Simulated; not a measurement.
**Kick test of a cell of TaRu**

It was relaxed at this level from a cell as deposited in COD.

The calculation used an electronic-structure code, DFT PBE, scalar-relativistic, plane waves, PAW. Cutoff 420 eV; k points 18×18×18 on the computed 2-atom cell (Γ-centred); Gaussian smearing, width 0.10 eV; collinear spin from starting moments 0.0 0.3 μB.

The cell below (2 atoms, space group Pm-3m (No. 221)) is relaxed within its symmetry.

```cif
data_structure
_symmetry_space_group_name_H-M 'P 1'
_symmetry_Int_Tables_number 1
_cell_length_a 3.1734
_cell_length_b 3.1734
_cell_length_c 3.1734
_cell_angle_alpha 90.000
_cell_angle_beta 90.000
_cell_angle_gamma 90.000
_cell_volume 31.96
loop_
_atom_site_label
_atom_site_type_symbol
_atom_site_fract_x
_atom_site_fract_y
_atom_site_fract_z
_atom_site_occupancy
Ta1 Ta 0.50000 0.50000 0.50000 1
Ru1 Ru 0.00000 0.00000 0.00000 1
```

For the test a repeat of it with 4 atoms (edges 3.17, 3.17, 6.35 Å) was strained at random (σ = 1.5 % a component), the atoms were moved at random (σ = 0.05 Å), and all was relaxed again on a coarse 6×6×4 mesh (in the run’s order of axes) with 0.20 eV smearing, with no symmetry imposed.

Spin–orbit coupling, which can matter for Ta, is left out.

Problem. Is the structure stable against such a distortion?

Solution. It doesn't return. The energy falls by 39 meV/atom on that mesh, the volume changes by -0.1 %, and the end has space group P4/mmm (No. 123) at a loose tolerance. Relaxed again on an 18×18×16 mesh with 0.10 eV smearing, the new structure lies 36 meV/atom below the first (mesh in the axes of the run's cell; the cell below is made exact in the group named). Space group P4/mmm (No. 123), tetragonal, a = 3.059 Å, c = 3.417 Å. Around Ta lie 8 Ru at 2.76 Å, 4 Ta at 3.06 Å and 2 Ta at 3.42 Å; Ru is surrounded by 8 Ta at 2.76 Å, 4 Ru at 3.06 Å and 2 Ru at 3.42 Å.

```cif
data_structure
_symmetry_space_group_name_H-M 'P4/mmm'
_symmetry_Int_Tables_number 123
_cell_length_a 3.0592
_cell_length_b 3.0592
_cell_length_c 3.4170
_cell_angle_alpha 90.000
_cell_angle_beta 90.000
_cell_angle_gamma 90.000
_cell_volume 31.98
loop_
_atom_site_label
_atom_site_type_symbol
_atom_site_symmetry_multiplicity
_atom_site_Wyckoff_symbol
_atom_site_fract_x
_atom_site_fract_y
_atom_site_fract_z
_atom_site_occupancy
Ta1 Ta 1 b 0.00000 0.00000 0.50000 1
Ru1 Ru 1 c 0.50000 0.50000 0.00000 1
```

Wall time of the runs, where recorded: PBE single point (4 atoms), 2.8 s; PBE cell relaxation (3 runs, 2 to 4 atoms), 59 s to 2 min each. They ran on one thread of Intel Xeon at 2.7 GHz. Launch command: `dft run input.yaml --threads 1 --pin off --max-ram 2560MiB --backend cpu --events-out ev --progress --plain --runs-dir out`. The times give a sense of scale, and aren't a controlled comparison. The hosts were shared, so the times are rough. The program was a development build.
